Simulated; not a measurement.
# Fe–P: is FeP on the hull?

Level of theory: DFT PBE, scalar-relativistic, plane waves, PAW. Settings: cutoff 420 eV, Γ-centred meshes spaced at most about 0.3 Å⁻¹, and about 0.25 Å⁻¹ or finer for metals (2π included), Gaussian smearing. Spin is collinear in cells that carry moments; the others ran without spin or lost their moments.

The zero of energy is the elements' standard structures at the same level; no fitted shifts are applied. The references include black phosphorus.

These are static total energies at zero pressure. The reference form of P is held partly by dispersion forces, which this level lacks. Another magnetic order may lie lower.

The table holds the lowest structure computed at each composition within 0.1 eV/atom of the hull, and the phase in question; other known phases may be missing.

| phase | form | source | x(P) | ΔE_f (eV/atom) |
| --- | --- | --- | --- | --- |
| Fe | element | - | 0.0000 | -0.002 |
| Fe3P | I-4 | Materials Project | 0.2500 | -0.364 |
| Fe2P | Fe2P type, P-62m | Materials Project, matches COD | 0.3333 | -0.471 |
| FeP | MnP type, Pnma | Materials Project, matches COD | 0.5000 | ? |
| FeP2 | Pnnm | Materials Project | 0.6667 | -0.573 |
| FeP4 | C2/c | Materials Project, matches COD | 0.8000 | -0.410 |
| P | element | - | 1.0000 | -0.001 |

The lowest database cells of Fe (-0.002) and P (-0.001) lie slightly below the reference, hence the non-zero entries.

Q: Below what formation energy would FeP be stable against the other rows?

A: The lowest mixture at x = 0.5000 joins Fe2P (x = 0.3333) and FeP2 (x = 0.6667). The lever rule gives a share t = (0.5000 − 0.3333)/(0.6667 − 0.3333) = 0.500 of the atoms in FeP2, so the tie line stands at -0.471 + 0.500 × (-0.573 − (-0.471)) = -0.522 eV/atom.

Q: Does it get there?

A: The cell (MnP type, Pnma; a = 5.158 Å, b = 3.050 Å, c = 5.768 Å) has -0.633 eV/atom, 111 meV/atom below the line. So it is stable against the phases computed.
